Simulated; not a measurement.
# Te on an O site in Al2O3

Level of theory: PBEsol, no spin polarisation, scalar-relativistic; plane waves to 420 eV (PAW set soft_2), k-mesh 2×2×2 shifted by half a step.

The relaxed host crystal (Kohn–Sham gap 6.03 eV):

```
Al O
1.0
     2.38693    1.37810    4.33829
    -2.38693    1.37810    4.33829
     0.00000   -2.75619    4.33829
Al O
4 6
Direct
  0.14792 0.14792 0.14792
  0.35208 0.35208 0.35208
  0.64792 0.64792 0.64792
  0.85208 0.85208 0.85208
  0.94414 0.55586 0.25000
  0.44414 0.75000 0.05586
  0.55586 0.25000 0.94414
  0.25000 0.94414 0.55586
  0.75000 0.05586 0.44414
  0.05586 0.44414 0.75000
```

Supercell of 40 atoms, rows of the matrix [[-1,1,1],[1,-1,1],[1,1,-1]] times the cell vectors; Te on an O site at (0.944, 0.556, 0.250) in fractions of the cell above. Atoms are relaxed at the host's cell.

Distances from the Te atom (Å), by shell of the perfect crystal:

```csv
shell,perfect crystal,"relaxed, charge 0"
2 Al,1.86,2.23
2 Al,1.97,2.32
2 O,2.53,2.81
2 O,2.62,2.79
```

```csv
charge,gap of the cell on the mesh (eV),carriers
0,4.62,none in the bands
```

On this mesh the host's own supercell has a gap of 7.12 eV.

Formation energy of the neutral defect: 14.92 eV, taking atoms from and to the elements' standard states (no corrections for gases), so it belongs to those chemical potentials alone.

Caveats: semilocal functionals make gaps too small, which shifts levels too; small supercell, so energies and levels can be off by tenths of an eV; the atoms kept the symmetry of the start, so a distorted state could lie lower.

Run times: 4 of the runs behind this (inputs of 10 to 40 atoms) took 1.4 to 32 s of wall time each, on 8 threads of Arm Neoverse V1. For example: PBEsol single point (40 atoms), 1.4 s; PBEsol cell relaxation (10 atoms), 8.8 s; PBEsol relaxation (40 atoms), 32 s. The times give a sense of scale, and aren't a controlled comparison. The machines were shared, so the times are rough. The program was a development build.
